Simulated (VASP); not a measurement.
CdTe, 4 atoms in the cell. It takes space group P6_3mc (No. 186, hexagonal). The conventional cell has a = 4.633 Å, b = 4.633 Å, c = 7.602 Å, α = 90.00°, β = 90.00°, γ = 120.00°. Around Cd (site symmetry 3m) lie 4 Te at 2.84 to 2.85 Å. Te (site symmetry 3m) has 4 Cd at 2.84 to 2.85 Å as nearest neighbours. Measurements of this composition are mostly on another form, of space group No. 216.

```yaml
Program: VASP 6.6.1
Task: single point
Functional: PBE
Potentials_or_basis: VASP PAW PBE potentials, release 64 (Cd, Te)
Cutoff: 520 eV
k_mesh: 2 × 2 × 1
Occupations: gaussian, width 0.01 eV
Spin: no spin polarisation
Dipole_correction: no
Further_INCAR_settings: ALGO = Normal; EDIFF = 1e-06; NBANDS = 26
```

Potentials or basis: VASP PAW PBE potentials, release 64 (Cd, Te).

The run is started by

```console
$ cat potpaw_PBE.64/Cd/POTCAR potpaw_PBE.64/Te/POTCAR > POTCAR
$ mpirun -np 1 vasp_std > vasp.out
```

Hardware: 1 thread of Intel(R) Xeon(R) Platinum 8488C (Sapphire Rapids), on a shared host.

**Question.** Estimate the wall time of this run.

**Answer.** Wall time 12 s on 1 thread of Intel(R) Xeon(R) Platinum 8488C (Sapphire Rapids), on a shared host, peak memory 0.24 GiB. Counts: scf iterations 14, k points 2.
